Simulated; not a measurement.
The system is MnPt.

```xyz
2
Lattice="2.8300 0.0000 0.0000 0.0000 2.8300 0.0000 0.0000 0.0000 3.6600" Properties=species:S:1:pos:R:3 pbc="T T T"
Pt    1.4150    1.4150    1.8300
Mn    0.0000    0.0000    0.0000
```

| Item | Value |
| --- | --- |
| Program | unnamed code |
| Task | single point |
| Functional | PBE |
| Potentials or basis | built-in PAW |
| Cutoff | 420 eV (not typed: the program's choice for these potentials) |
| k mesh | 9 × 9 × 7 |
| Occupations | fermi-dirac, width 0.05 eV |
| Spin | collinear spin, ferromagnetic start |
| Starting moments | [0.0, 4.0] μB |

On this cell: pressure 4.4 GPa; largest force under 0.003 eV/Å; net moment 4.16 μB per cell; site moments Pt +0.36; Mn +3.72 μB; band gap on the k mesh none (metal or under the smearing width).

The same run follows on a disturbed copy (atoms moved at random, drawn with an rms of 0.05 Å):

```xyz
2
Lattice="2.8300 0.0000 0.0000 0.0000 2.8300 0.0000 0.0000 0.0000 3.6600" Properties=species:S:1:pos:R:3 pbc="T T T"
Pt    1.4439    1.4354    1.8402
Mn    0.0088    0.0120   -0.0332
```

Question: What does the disturbed cell give?

Answer: The energy (extrapolated to zero smearing) moves by +4.1 meV/atom; pressure 4.6 GPa; largest force 0.350 eV/Å; net moment 4.16 μB per cell; site moments Pt +0.36; Mn +3.71 μB; band gap on the k mesh none (metal or under the smearing width).

Forces in eV/Å, atoms in the order of the input:
```
Pt  -0.088 -0.036 -0.337
Mn   0.088  0.036  0.337
```

Stress tensor (GPa, compression positive):
```
6.08 0.01 0.10
0.01 6.09 0.04
0.10 0.04 1.53
```

Timing: of two timed runs behind this (PBE single point; inputs of 2 atoms), the shorter took 11 s of wall time and the longer 73 s, on one thread of Intel Xeon at 2.3 GHz. Launch command: `dft run input.yaml --threads 1 --pin off --max-ram 3584MiB --backend cpu --events-out ev --progress --plain --runs-dir out`. The hosts were shared, so the times are rough. The program was a development build.
